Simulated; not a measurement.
## NaTaO$_{3}$ (Pm-3m), two-dimensional strain map

The calculation used DFT PBE, scalar-relativistic, plane waves, PAW. Cutoff 420 eV, Γ-centred 8×8×8 k-points, Gaussian smearing of 0.05 eV. Spin–orbit coupling is left out, which matters for the heavy elements here. No spin polarisation. Energies are free energies at this smearing, counted from the undisturbed cell; pressure is positive in compression.

Reference structure (as given, not relaxed at this level; it stands at 7.3 GPa, and it needn't be the usual structure):

```yaml
crystal:
  lattice:
    - [3.93100, 0.00000, 0.00000]
    - [0.00000, 3.93100, 0.00000]
    - [0.00000, 0.00000, 3.93100]
  atoms:
    - { symbol: Na, position: [0.00000, 0.00000, 0.00000] }
    - { symbol: Ta, position: [0.50000, 0.50000, 0.50000] }
    - { symbol: O, position: [0.50000, 0.50000, 0.00000] }
    - { symbol: O, position: [0.00000, 0.50000, 0.50000] }
    - { symbol: O, position: [0.50000, 0.00000, 0.50000] }
```

The cell is strained by p along both x and y and by q along z, fractional coordinates fixed. Points are written (p, q).

Energy above the undisturbed cell in meV/atom (a dash: not computed):

| p \ q | -0.050 | -0.025 | 0.000 | 0.050 |
| --- | --- | --- | --- | --- |
| -0.050 | 305.6 | 230.1 | 186.7 | 169.7 |
| 0.000 | 85.2 | – | 0.0 | 12.8 |
| 0.050 | 96.2 | – | 38.9 | 77.2 |

Pressure in GPa:

```
 p \ q  -0.050  -0.025  0.000  0.050
-0.050    55.2    45.4   37.4   25.4
 0.000    21.5       –    7.3   -1.8
 0.050     1.7       –   -9.8  -16.9
```

Gap on the k-mesh in eV:

```csv
p \ q,-0.050,-0.025,0.000,0.050
-0.050,2.78,2.71,2.65,2.54
0.000,2.47,–,2.41,2.26
0.050,2.14,–,2.09,2.03
```

Symmetry holds off the tilts and polar distortions that many cubic perovskites undergo.

Cost: 10 of the runs behind this (PBE single point; inputs of 5 atoms) took 4.3 to 12 s of wall time each (median 9.1 s), on one thread (processor not recorded). The program was a development build.
